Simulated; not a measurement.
NaCuTe

```
CELL_PARAMETERS angstrom
4.38000 0.00000 0.00000
0.00000 4.38000 0.00000
0.00000 0.00000 7.11000
ATOMIC_POSITIONS crystal
Na 0.50000 0.00000 0.16600
Na 0.00000 0.50000 0.83400
Cu 0.00000 0.00000 0.50000
Cu 0.50000 0.50000 0.50000
Te 0.50000 0.00000 0.72300
Te 0.00000 0.50000 0.27700
```

Atoms are numbered in the order listed.

The cell is COD entry 7221371, as deposited and not checked against the literature; nothing was relaxed.

Spin–orbit coupling is left out, though it moves levels of the heavy atoms by tenths of an eV or more.

All numbers are computed: DFT, PBE, all-electron LAPW, scalar-relativistic; DFT, PBE, PAW with the program's default frozen-core files, scalar-relativistic; DFT, PBE, all-electron PAW with datasets made for the crystal, scalar-relativistic.

For LAPW: a Γ-centred 7×7×5 k mesh, Fermi–Dirac smearing of 0.03 eV, basis error target 1 meV/atom, no spin polarisation. PAW takes a cutoff of 420 eV at this cell. The crystal-made all-electron datasets (AE datasets) take a cutoff of 240 eV at this cell. The runs share mesh, smearing and spin set-up. Values come from LAPW unless marked.

No spin–orbit coupling: at heavy atoms the gradients can be off by tens of per cent for that reason.

| Item | Value |
| --- | --- |
| Pressure at this cell | 0.55 GPa |
| Band gap | 0.62 eV, direct at Γ |
| Stress xx, yy, zz (compression positive) | 0.46, 0.46, 0.73 GPa |
| Largest force | 0.112 eV/Å on Na2 |
| Löwdin charges (with 0.43 e of the cell spilling out of the atomic basis, so their sizes and signs hang on that basis) | Na1 0.59, Cu3 0.45, Te5 -0.82 e |
| Bader charges (from the PAW run) | Na1 +0.82, Cu3 +0.12, Te5 -0.93 e |
| Field gradients Vzz (crystal-made datasets) | Na1 -0.12 (η = 0.00), Cu3 -0.43 (η = 0.00), Te5 2.84 (η = 0.00) in 10²¹ V/m² |
| Volume per atom | 153.4 bohr³ |

Run times: 3 timed runs behind this (inputs of 6 atoms) took 60 s to 2 min of wall time each, on 2 threads (processor not recorded). The program was a development build.
